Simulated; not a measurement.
# AlBiO3 and its competing phases

Method: DFT PBE, scalar-relativistic, plane waves, PAW. All cells share a 420 eV cutoff and Γ-centred k meshes spaced at most about 0.3 Å⁻¹ (2π included). No spin polarisation.

Energies over the elements count from the elements' standard structures at the same level (O₂ as a molecule), with no fitted energy shifts.

Temperature and zero-point effects are left out. These runs have no spin–orbit coupling, which can matter for Bi.

The competitors are the elements and 12 reference phases of this chemical system (from databases or known types, among them Al11O18, Al2O, Al2O3, Al4Bi2O9, AlBiO3, AlO2, Bi13O20, Bi2O3), relaxed at the same level; some compounds that the Crystallography Open Database lists (AlO) aren't among them, so the margin is a lower bound.

The candidate was reached from: a cell proposed by chemical analogy.

```cif
data_structure
_symmetry_space_group_name_H-M 'P 1'
_symmetry_Int_Tables_number 1
_cell_length_a 5.4781
_cell_length_b 5.4781
_cell_length_c 5.4781
_cell_angle_alpha 59.337
_cell_angle_beta 59.337
_cell_angle_gamma 59.337
_cell_volume 114.49
loop_
_atom_site_label
_atom_site_type_symbol
_atom_site_fract_x
_atom_site_fract_y
_atom_site_fract_z
_atom_site_occupancy
Al1 Al 0.77847 0.77847 0.77847 1
Al2 Al 0.27847 0.27847 0.27847 1
Bi1 Bi 0.00374 0.00374 0.00374 1
Bi2 Bi 0.50374 0.50374 0.50374 1
O1 O 0.05091 0.57923 0.49115 1
O2 O 0.57923 0.49115 0.05091 1
O3 O 0.49115 0.05091 0.57923 1
O4 O 0.99115 0.07923 0.55091 1
O5 O 0.55091 0.99115 0.07923 1
O6 O 0.07923 0.55091 0.99115 1
```

The lowest competing mixture at this composition:

| phase | space group | source | share of atoms | ΔE_f (eV/atom) |
| --- | --- | --- | --- | --- |
| Bi2O3 | P2_1/c (No. 14) | Materials Project | 0.2500 | -1.193 |
| Al4Bi2O9 | Pbam (No. 55) | Materials Project | 0.7500 | -2.410 |

**Question.** What are the hull's energy here, the candidate's formation energy and its margin?

**Answer.** The hull lies at -2.106 eV/atom, the weighted sum of the last column. The candidate has -2.044 eV/atom, which is at least 62 meV/atom above it (61 meV/atom from unrounded values). The same end was reached from a cell as deposited in COD. Whether it is a true minimum wasn't tested by phonons.
